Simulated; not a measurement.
Ag$_{2}$CO$_{3}$ from LDA upwards

The starting cell is an entry of the Crystallography Open Database (1979):

```
Ag C O
1.0
     3.25500    0.00000    0.00000
     0.00000    9.55300    0.00000
    -0.16595    0.00000    4.84916
Ag C O
4 2 6
Direct
  0.21910 0.92190 0.21090
  0.78090 0.42190 0.78910
  0.78090 0.07810 0.78910
  0.21910 0.57810 0.21090
  0.26100 0.25000 0.27000
  0.73900 0.75000 0.73000
  0.88900 0.75000 0.98200
  0.11100 0.25000 0.01800
  0.33400 0.36580 0.39000
  0.66600 0.86580 0.61000
  0.66600 0.63420 0.61000
  0.33400 0.13420 0.39000
```

Atoms and cell were relaxed at zero pressure with plane-wave PAW DFT (one set of PAW datasets, made under PBE, for all functionals; 420 eV, r2SCAN 500 eV; 6×2×4 Γ-centred mesh, fermi-dirac occupations of width 0.020 eV; no spin polarisation, no spin-orbit coupling, no dispersion correction), keeping the symmetry (P2_1/m, No. 11).

What cells and energies do LDA, PBEsol, PBE, r2SCAN give?

The relaxed conventional cells:

```csv
functional,a (Å),b (Å),c (Å),β (°),volume (Å³/atom),formation energy (eV/atom)
LDA,3.029,9.452,4.884,94.89,11.61,-0.921
PBEsol,3.141,9.588,4.944,95.62,12.35,-0.760
PBE,3.371,9.747,5.062,98.09,13.72,-0.741
r2SCAN,3.179,9.643,4.905,93.61,12.51,-0.847
the entry,3.255,9.553,4.852,91.96,12.57,–
```

LDA gives the smallest volume and PBE the largest, 18.2 % more, the usual order, since LDA overbinds and PBE's gradient terms loosen the lattice. Against the entry's volume: LDA -7.6 %, PBEsol -1.7 %, PBE +9.2 %, r2SCAN -0.5 %; r2SCAN comes nearest. The axis a stretches most from LDA to PBE (11.3 %), so it is the softest direction. The formation energies span 0.18 eV an atom, lowest under LDA.

Caveats: each relaxation keeps the start's symmetry, so a distorted cell may lie lower; computed cells are at 0 K with fixed nuclei, while the entry holds thermal expansion, often some tenths of a per cent in volume and more in soft crystals; formation energies are at zero smearing against the elements' usual phases under the same functional, gases as free molecules, uncorrected.

Cost: 5 timed runs behind this (inputs of 12 atoms) needed 30 to 50 s of wall time each (median 34 s), on 4 threads of AMD EPYC 9R45 (Zen 5). Launch command: `dft run input.yaml --threads 4 --pin off --max-ram 10240MiB --backend cpu --events-out ev --progress --plain --runs-dir out`. The hosts were shared, so the times are rough. The program was a development build.
